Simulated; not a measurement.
Here is an unrelaxed guess for TiGe2.

```yaml
crystal:
  lattice:
    - [4.89311, 0.00000, 0.00000]
    - [0.00000, 4.89311, 0.00000]
    - [0.00000, 0.00000, 4.49126]
  atoms:
    - { symbol: Ti, position: [0.00000, 0.00000, 0.07288] }
    - { symbol: Ti, position: [0.00000, 0.00000, 0.55110] }
    - { symbol: Ge, position: [0.50000, 0.00000, 0.33097] }
    - { symbol: Ge, position: [0.00000, 0.50000, 0.33097] }
    - { symbol: Ge, position: [0.50000, 0.50000, 0.06729] }
    - { symbol: Ge, position: [0.50000, 0.50000, 0.50743] }
```

All numbers below come from DFT PBE, scalar-relativistic, plane waves, PAW. Plane waves to 420 eV, a k mesh through Γ of 4×4×4 on the computed 6-atom cell and Gaussian smearing (0.10 eV); no spin polarisation.

Energies over the elements count from the elements' standard structures at the same level, with no fitted energy shifts.

Question: Estimate its pressure, forces and energy as it stands.

Answer: The pressure is 20.9 GPa (the mean over three directions, positive in compression), the largest force is 11.23 eV/Å, and the energy is +0.88 eV/atom against the elements. The shortest distance is 1.98 Å.

Question: Is it a good guess?

Answer: A poor one: relaxing gains about 1.0 eV/atom (the start's value is from the coarse mesh, so the gain is rough) in 39 ionic steps and ends at −0.13 eV/atom on the finer mesh. The symmetry goes from P4mm (No. 99) to P4/mmm (No. 123). The volume per atom grows by 2.6 %, from 17.9 to 18.4 Å³. The shortest distance goes from 1.98 Å (Ge–Ge) to 2.49 Å (Ge–Ge). Conventional cell: a = 3.596 Å, c = 8.527 Å. Ti is surrounded by 8 Ge at 2.70–2.77 Å; around Ge on a site of symmetry mmm lie 4 Ge at 2.54 Å and 4 Ti at 2.77 Å; around Ge on a site of symmetry 4mm lie 1 Ge at 2.49 Å and 4 Ti at 2.70 Å.

The last run used a 10×10×6 mesh (in the run's order of axes) for its 6-atom cell and Gaussian smearing of 0.10 eV. The relaxation can't lower the symmetry of the start, and the grade says only how near the guess is to its own end. A structure relaxed within its symmetry needn't be a true minimum. Another cell of TiGe2 relaxed alike, in Fddd (a cell as deposited in COD), lies 293 meV/atom lower, so this cell isn't the stable form at this level.

Wall times with 6 atoms in the input, where recorded: PBE single point (2 runs), 7.8 to 17 s each; PBE cell relaxation (3 runs), 4.3 to 5.8 min each. They ran on one thread of Arm Neoverse V2. Launch command: `dft run input.yaml --threads 1 --pin off --max-ram 2560MiB --backend cpu --events-out ev --progress --plain --runs-dir out`. Each time covers all that its run computed. The hosts were shared with other jobs. The program was a development build.
